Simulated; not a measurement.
The system is LiO.

```
CELL_PARAMETERS angstrom
2.67161 0.00000 0.00000
0.00000 2.67161 0.00000
0.00000 0.00000 2.13188
ATOMIC_POSITIONS crystal
O 0.50000 0.50000 0.50000
Li 0.00000 0.00000 0.00000
```

The cell comes from a database or a generator and needn't be the stable form of this composition.

| Item | Value |
| --- | --- |
| Program | unnamed code |
| Task | single point |
| Functional | PBE |
| Potentials or basis | built-in PAW |
| Cutoff | 420 eV (not typed: the program's choice for these potentials) |
| k mesh | 10 × 10 × 12 |
| Occupations | fermi-dirac, width 0.05 eV |
| Spin | no spin polarisation |

On this cell: pressure -1.4 GPa; largest force under 0.003 eV/Å; band gap on the k mesh none (metal or under the smearing width).

The same run follows on a disturbed copy (atoms moved at random, drawn with an rms of 0.05 Å):

```
O Li
1.0
     2.67161    0.00000    0.00000
     0.00000    2.67161    0.00000
     0.00000    0.00000    2.13188
O Li
1 1
Direct
  0.50258 0.48700 0.49423
  0.01446 0.01639 0.98202
```

Q: What changes?

A: The energy (extrapolated to zero smearing) moves by +2.7 meV/atom; pressure -1.1 GPa; largest force 0.125 eV/Å; band gap on the k mesh none (metal or under the smearing width).

Forces on the atoms (eV/Å):
```
O    0.048  0.113 -0.025
Li  -0.048 -0.113  0.025
```

Stress tensor (GPa, compression positive):
```
 0.81  0.31 -0.06
 0.31  0.65 -0.14
-0.06 -0.14 -4.78
```

Caveats: an odd number of electrons without spin polarisation forces a metal; a magnetic or distorted state may lie lower.

Of two timed runs behind this (PBE single point; inputs of 2 atoms), the shorter needed 0.54 s of wall time and the longer 2.5 s, on 2 threads of Intel Xeon 6975P-C (Granite Rapids). Launch command: `dft run input.yaml --threads 2 --pin off --max-ram 5120MiB --backend cpu --events-out ev --progress --plain --runs-dir out`. The hosts were shared, and the program was a development build.
